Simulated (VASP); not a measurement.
Crystal: SiF4.

```
CELL_PARAMETERS angstrom
-2.70500 2.70500 2.70500
2.70500 -2.70500 2.70500
5.41000 5.41000 0.00000
ATOMIC_POSITIONS crystal
Si 0.92409 0.00073 0.97638
Si 0.42409 0.50073 0.47638
F 0.19098 0.17182 0.17791
F 0.69098 0.67182 0.67791
F 0.67498 0.99982 0.00591
F 0.17498 0.49982 0.50591
F 0.69098 0.67182 0.33391
F 0.19098 0.17182 0.83391
F 0.01898 0.65582 0.00591
F 0.51898 0.15582 0.50591
```

The cell isn't the ideal one: atoms moved 0.5 Å in one direction.

Base run:

* Program: VASP 6.6.1
* Functional: revPBE
* Potentials or basis: VASP PAW PBE potentials, release 64 (Si, F)
* Cutoff: 520 eV
* k mesh: 5 × 5 × 3
* Occupations: fermi-dirac, width 0.05 eV
* Spin: no spin polarisation

Its results: band gap on the k mesh 4.73 eV; pressure 22.3 GPa; largest force 48.038 eV/Å.

Task: After a change of settings the same cell gave: band gap on the k mesh 4.63 eV; pressure 19.6 GPa; largest force 47.864 eV/Å. Which change was it?
A. functional from revPBE to AM05
B. functional from revPBE to LDA; potentials or basis from VASP PAW PBE potentials, release 64 (Si, F) to VASP PAW LDA potentials, release 64 (Si, F)
C. functional from revPBE to r2SCAN
D. functional from revPBE to SCAN

Result: A.

AM05 binds more tightly than revPBE, so the same cell stands under less pressure.

Caveats: the PAW data sets were made with another functional, which shifts forces and pressure a little.

Runs at the PBE level aren't shown here.

Time and hardware: 10 timed runs behind this (inputs of 10 atoms) took 5.6 to 20 min of wall time each (median 6.6 min), on one MPI rank of Intel Xeon Platinum 8488C (Sapphire Rapids). For example: AM05 band structure, 6 min; revPBE band structure, 6.2 min; LDA band structure, 6.4 min; r2SCAN band structure, 19 min; SCAN band structure, 20 min. Launch command: `mpirun -np 1 vasp_std > vasp.out`. This isn't a like-for-like benchmark. The hosts were shared, so the times are rough.
